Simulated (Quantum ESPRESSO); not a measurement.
CrBr2 under changes of volume

One of the cells (29.557 Å³/atom); the others are scaled copies at fixed shape and fractional positions:

```
Br Cr
1.0
     3.74467   -1.83106    0.00000
     3.74467    1.83106    0.00000
    -0.72685    0.00000    6.46595
Br Cr
2 1
Direct
  0.35423 0.35423 0.76677
  0.64577 0.64577 0.23323
  0.00000 0.00000 0.00000
```

The cell is a database's computed one.

| Item | Value |
| --- | --- |
| Program | Quantum ESPRESSO 7.5 |
| Functional | LDA |
| Potentials or basis | GBRV 1.5 LDA |
| Cutoff | 612 eV |
| Density cutoff | 4898 eV |
| k mesh | 7 × 7 × 3 |
| Occupations | fermi-dirac, width 0.05 eV |
| Spin | collinear spin, ferromagnetic start |
| Starting moments | [0.0, 0.0, 3.0] μB |

| volume (Å³/atom) | energy over the lowest point (meV/atom) | pressure (GPa) | largest force (eV/Å) |
| --- | --- | --- | --- |
| 27.783 | 0.00 | -2.0 | 0.147 |
| 28.374 | 8.86 | -2.8 | 0.290 |
| 28.966 | 20.48 | -3.5 | 0.428 |
| 29.557 | ? | ? | ? |
| 30.148 | 50.71 | -4.7 | 0.675 |
| 30.739 | 68.80 | -5.2 | 0.784 |
| 31.330 | 88.52 | -5.6 | 0.884 |

What does the run at 29.557 Å³/atom give?

Energy over the lowest point 34.52 meV/atom; pressure -4.1 GPa; largest force 0.556 eV/Å.

Worked out: A Birch-Murnaghan fit of order 3 (a polynomial in V^(-2/3)) to the other rows has no minimum within the range. It gives 34.53 meV/atom at 29.557 Å³/atom, against the run's 34.52, and -dE/dV = -4.1 GPa, against -4.1.

Energies are extrapolated to zero smearing.

Timing: 7 timed runs behind this (LDA single point; inputs of 3 atoms) took 77 to 93 s of wall time each (median 81 s), on 2 MPI ranks of Intel Xeon Platinum 8259CL (Skylake/Cascade Lake). Launch command: `OMP_NUM_THREADS=1 mpirun -n 2 pw.x -nk 2 -in pw.in > pw.out`. The hosts were shared with other jobs.
